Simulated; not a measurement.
## Calculated electric field gradients for Tl4HgI6

The cell is a computed structure from the Materials Project (it need not be an observed phase).

```
Tl Hg I
1.0
     9.61601    0.00000    0.00000
     0.00000    9.61601    0.00000
     0.00000    0.00000    9.51306
Tl Hg I
8 2 12
Direct
  0.84958 0.34958 0.75000
  0.34958 0.15042 0.75000
  0.65042 0.84958 0.75000
  0.15042 0.65042 0.75000
  0.15042 0.65042 0.25000
  0.65042 0.84958 0.25000
  0.34958 0.15042 0.25000
  0.84958 0.34958 0.25000
  0.50000 0.50000 0.50000
  0.00000 0.00000 0.00000
  0.17560 0.35947 0.50000
  0.82441 0.64053 0.50000
  0.64053 0.17560 0.50000
  0.35947 0.82441 0.50000
  0.85947 0.67559 0.00000
  0.67559 0.14053 0.00000
  0.32440 0.85947 0.00000
  0.14053 0.32440 0.00000
  0.50000 0.50000 0.78863
  0.00000 0.00000 0.71137
  0.00000 0.00000 0.28863
  0.50000 0.50000 0.21137
```

Atom numbers follow the list; atoms alike are taken as one site, whose name carries the number of the first.

Level of theory: DFT, r2SCAN, plane waves and PAW, scalar-relativistic, 500 eV cutoff, Γ-centred 3×3×3 k-points, Fermi–Dirac smearing 0.02 eV.

C_Q = eQV_zz/h, which is 24.18 MHz for Q = 1 b and V_zz = 10²¹ V/m²; η = (V_xx − V_yy)/V_zz. Directions are in the Cartesian axes of the cell vectors above, for the atom listed; none is given where the gradient is under 0.02 or η is above 0.95.

Q: Give the quadrupolar parameters of the distinct sites.

A: 

```json
{"site": "Tl", "first atom": "1", "first shell": "8 I at 3.54–3.94 Å; also 1 Tl at 4.09 Å", "V_zz (10²¹ V/m²)": "4.52", "η": "0.35", "direction of V_zz (x, y, z)": "0.61 -0.61 -0.51"}
{"site": "Hg", "first atom": "9", "first shell": "2 I at 2.75 Å, angle 180°", "V_zz (10²¹ V/m²)": "-35.7", "η": "0.00", "direction of V_zz (x, y, z)": "0.00 0.00 1.00"}
{"site": "I11", "first atom": "11", "first shell": "1 Hg at 3.40 Å, 6 Tl at 3.54–3.94 Å", "V_zz (10²¹ V/m²)": "3.71", "η": "0.10", "direction of V_zz (x, y, z)": "0.99 -0.13 0.00"}
{"site": "I19", "first atom": "19", "first shell": "1 Hg at 2.75 Å", "V_zz (10²¹ V/m²)": "57.7", "η": "0.00", "direction of V_zz (x, y, z)": "0.00 0.00 1.00"}
```

An axis of threefold or higher order runs through Hg and I19, so V_zz lies along it and η is zero.

Spin–orbit coupling is left out, which by the program's warning shifts gradients at and beside heavy atoms such as Hg and Tl by some per cent, and by up to a factor of two. With these PAW files V_zz is typically within 2 to 3 % of all-electron values, but misses above 10 % occur on I.

The run took 2.2 min of wall time (2.2 min of CPU time) and 2.6 GiB at its peak, on 1 thread of Intel Xeon Platinum 8488C (Sapphire Rapids) (x86_64; 4 cores open to the job, memory cap 3.0 GiB, no GPU), a shared host with a load of 0.1 a core.
